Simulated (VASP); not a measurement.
SnIr:

```
Ir Sn
1.0
     3.98000    0.00000    0.00000
    -1.99000    3.44678    0.00000
     0.00000    0.00000    5.55600
Ir Sn
2 2
Direct
  0.00000 0.00000 0.50000
  0.00000 0.00000 0.00000
  0.66667 0.33333 0.75000
  0.33333 0.66667 0.25000
```

* Program: VASP 6.6.1
* Task: single point
* Functional: PBE
* Potentials or basis: VASP PAW PBE potentials, release 64 (Ir, Sn_d)
* Cutoff: 520 eV
* k mesh: 8 × 8 × 5
* Occupations: fermi-dirac, width 0.05 eV
* Spin: no spin polarisation

On this cell: pressure 8.0 GPa; largest force under 0.003 eV/Å; band gap on the k mesh none (metal or under the smearing width).

The same run follows on a disturbed copy (atoms moved at random, drawn with an rms of 0.05 Å):

```
Ir Sn
1.0
     3.98000    0.00000    0.00000
    -1.99000    3.44678    0.00000
     0.00000    0.00000    5.55600
Ir Sn
2 2
Direct
  0.99774 0.99818 0.48742
  0.00777 0.01268 0.00122
  0.66896 0.33059 0.76050
  0.32380 0.65780 0.24583
```

Problem. What changes?

Solution. The energy (extrapolated to zero smearing) moves by +23.2 meV/atom; pressure 8.8 GPa; largest force 1.075 eV/Å; band gap on the k mesh none (metal or under the smearing width).

Forces on the atoms (eV/Å):
```
Ir  -0.017 -0.172  1.061
Ir  -0.039 -0.654 -0.528
Sn  -0.173  0.248 -0.845
Sn   0.228  0.578  0.313
```

Stress tensor (GPa, compression positive):
```
 7.20 -0.90  0.08
-0.90  8.62  0.08
 0.08  0.08 10.56
```

Of two timed runs behind this (PBE single point; inputs of 4 atoms), the shorter took 47 s of wall time and the longer 3.9 min, on one MPI rank of AMD EPYC 9R45 (Zen 5). Launch command: `mpirun -np 1 vasp_std > vasp.out`. The hosts were shared, so the times are rough.
